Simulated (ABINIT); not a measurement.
Ce:

```
Ce
1.0
    -1.94330    1.94330    1.94330
     1.94330   -1.94330    1.94330
     1.94330    1.94330   -1.94330
Ce
1
Direct
  0.00000 0.00000 0.00000
```

This isn't the form of Ce at room conditions, which is fcc.

* Program: ABINIT 10.8.3 (patched build)
* Task: relaxation of cell and atoms
* Functional: LDA
* Potentials or basis: JTH PAW LDA v2.0
* Cutoff: 544 eV
* k mesh: 8 × 8 × 8
* Occupations: fermi-dirac, width 0.05 eV
* Spin: collinear spin, ferromagnetic start
* Starting moments: [1.0] μB

At the start: pressure -6.1 GPa; volume 29.35 Å³/atom.

How do energy, volume and symmetry change on relaxing?

Over 7 steps the energy falls by 119.1 meV/atom and the volume is 24.34 Å³/atom (-17.1 %); space group Im-3m (No. 229, to 0.05 Å); moment 0.00 μB per cell.

Step by step:
```tsv
step	energy change (eV)	largest force (eV/Å)	pressure (GPa)	volume (Å³)
1	0.0000	0.0000	-6.11	29.35
2	-0.0204	0.0000	-5.91	28.81
3	0.0906	0.0000	18.01	19.71
4	-0.1095	0.0000	-2.36	25.61
5	-0.1184	0.0000	-0.69	24.68
6	-0.1191	0.0000	0.03	24.33
7	-0.1191	0.0000	0.00	24.34
```

Final structure:
```cif
data_structure
_symmetry_space_group_name_H-M 'P 1'
_symmetry_Int_Tables_number 1
_cell_length_a 3.1623
_cell_length_b 3.1623
_cell_length_c 3.1623
_cell_angle_alpha 109.471
_cell_angle_beta 109.471
_cell_angle_gamma 109.471
_cell_volume 24.34
loop_
_atom_site_label
_atom_site_type_symbol
_atom_site_fract_x
_atom_site_fract_y
_atom_site_fract_z
_atom_site_occupancy
Ce1 Ce 0.00000 0.00000 0.00000 1
```

Caveat: the volume moved by over 15 %; the magnetic or orbital state may not be the lowest.

The LDA cell relaxation behind this needed 7.4 min (wall time) on one thread of Arm Neoverse V1. Launch command: `abinit run.abi > log 2>&1`. The host was shared with other jobs.
